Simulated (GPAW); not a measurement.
The system is SiO2.

```xyz
9
Lattice="3.9756 2.2953 2.6165 -3.9756 2.2953 2.6165 0.0000 -4.5906 2.6165" Properties=species:S:1:pos:R:3 pbc="T T T"
Si   -0.8574   -1.4851    3.9248
Si   -0.8574    1.4851    3.9248
Si    1.7148    0.0000    3.9248
O    -1.3237    2.2953    2.6165
O     2.6496   -0.0013    2.6165
O    -1.3259   -2.2940    2.6165
O     0.7574    1.3118    3.9248
O     0.7574   -1.3118    3.9248
O    -1.5148    0.0000    3.9248
```

The cell comes from a database or a generator and needn't be the stable form of this composition.

- Program: GPAW 26.7.0
- Task: relaxation of cell and atoms
- Functional: AM05
- Potentials or basis: PAW data sets generated in the run's folder for this functional
- Cutoff: 800 eV
- Basis: pw
- k mesh: 3 × 3 × 3
- Occupations: fermi-dirac, width 0.05 eV
- Spin: no spin polarisation

At the start: pressure 4.9 GPa; volume 15.92 Å³/atom.

Task: How do energy, volume and symmetry change on relaxing?

Result: Over 19 steps the energy falls by 8.4 meV/atom and the volume is 16.44 Å³/atom (+3.3 %); space group R32 (No. 155, to 0.05 Å).

The path:
| step | energy change (eV) | largest force (eV/Å) | pressure (GPa) | volume (Å³) |
| --- | --- | --- | --- | --- |
| 1 | 0.0000 | 0.5158 | 4.92 | 143.26 |
| 2 | -0.0261 | 0.3608 | 3.99 | 143.59 |
| 3 | -0.0570 | 0.1220 | 1.52 | 144.57 |
| 4 | -0.0593 | 0.1327 | 1.21 | 144.78 |
| 5 | -0.0648 | 0.1379 | 0.50 | 145.43 |
| 6 | -0.0673 | 0.1008 | 0.26 | 145.83 |
| 7 | -0.0688 | 0.0806 | 0.25 | 146.07 |
| 8 | -0.0694 | 0.0788 | 0.31 | 146.18 |
| 9 | -0.0706 | 0.0778 | 0.37 | 146.40 |
| 10 | -0.0721 | 0.0828 | 0.34 | 146.75 |
| 11 | -0.0732 | 0.0574 | 0.19 | 147.12 |
| 12 | -0.0736 | 0.0141 | 0.07 | 147.25 |
| 13 | -0.0736 | 0.0106 | 0.02 | 147.26 |
| 14 | -0.0737 | 0.0224 | -0.01 | 147.26 |
| 15 | -0.0740 | 0.0457 | -0.06 | 147.31 |
| 16 | -0.0745 | 0.0672 | -0.11 | 147.44 |
| 17 | -0.0752 | 0.0686 | -0.13 | 147.69 |
| 18 | -0.0757 | 0.0383 | -0.08 | 147.93 |
| 19 | -0.0758 | 0.0089 | -0.02 | 147.99 |

Final structure:
```yaml
crystal:
  lattice:
    - [4.02786, 2.32549, 2.63333]
    - [-4.02786, 2.32549, 2.63333]
    - [0.00000, -4.65097, 2.63333]
  atoms:
    - { symbol: Si, position: [0.28556, 0.50000, 0.71444] }
    - { symbol: Si, position: [0.50000, 0.71444, 0.28556] }
    - { symbol: Si, position: [0.71444, 0.28556, 0.50000] }
    - { symbol: O, position: [0.33397, 0.66603, 0.00000] }
    - { symbol: O, position: [0.66603, 0.00000, 0.33397] }
    - { symbol: O, position: [0.00000, 0.33397, 0.66603] }
    - { symbol: O, position: [0.69075, 0.50000, 0.30925] }
    - { symbol: O, position: [0.50000, 0.30925, 0.69075] }
    - { symbol: O, position: [0.30925, 0.69075, 0.50000] }
```

Caveat: the k mesh is coarse; the real-space grid changes only in steps as the cell moves.

The AM05 cell relaxation behind this (9 atoms in its input) took 12 min of wall time on one thread of Arm Neoverse V2. The host was shared with other jobs, which can slow a run.
